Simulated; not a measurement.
Crystal: TaSe2.

```
Ta Se
1.0
     3.43000    0.00000    0.00000
    -1.71500    2.97047    0.00000
     0.00000    0.00000   12.71000
Ta Se
2 4
Direct
  0.00000 0.00000 0.75000
  0.00000 0.00000 0.25000
  0.66667 0.33333 0.88200
  0.33333 0.66667 0.38200
  0.66667 0.33333 0.61800
  0.33333 0.66667 0.11800
```

Base run:

| Property | Result |
| --- | --- |
| Program | unnamed code |
| Functional | LDA |
| Potentials or basis | built-in PAW |
| Cutoff | 420 eV (not typed: the program's choice for these potentials) |
| k mesh | 9 × 9 × 2 |
| Occupations | gaussian, width 0.02 eV |
| Spin | no spin polarisation |

Its results: band gap on the k mesh none (metal or under the smearing width); pressure -4.0 GPa; largest force 0.411 eV/Å.

Task: The run is repeated on the same cell with these changes: functional from LDA to PBE; occupations from gaussian, width 0.02 eV to gaussian, width 0.05 eV. What comes out?

Result: Band gap on the k mesh none (metal or under the smearing width); pressure 3.0 GPa; largest force 0.049 eV/Å.

Caveats: the PAW data sets come from PBE, with cores solved anew for the run's functional, which leaves a small shift of forces and pressure (some runs); this functional lacks dispersion, which binds the layers, so the pressure and a relaxed spacing across them are unreliable (some runs).

Wall time of the runs with 6 atoms in the input: LDA single point, 4.2 s; PBE single point, 5.7 s. They ran on 2 threads of Arm Neoverse V1. Launch command: `dft run input.yaml --threads 2 --pin off --max-ram 5632MiB --backend cpu --events-out ev --progress --plain --runs-dir out`. Each time covers all that its run computed. The hosts were shared, so the times are rough. The program was a development build.
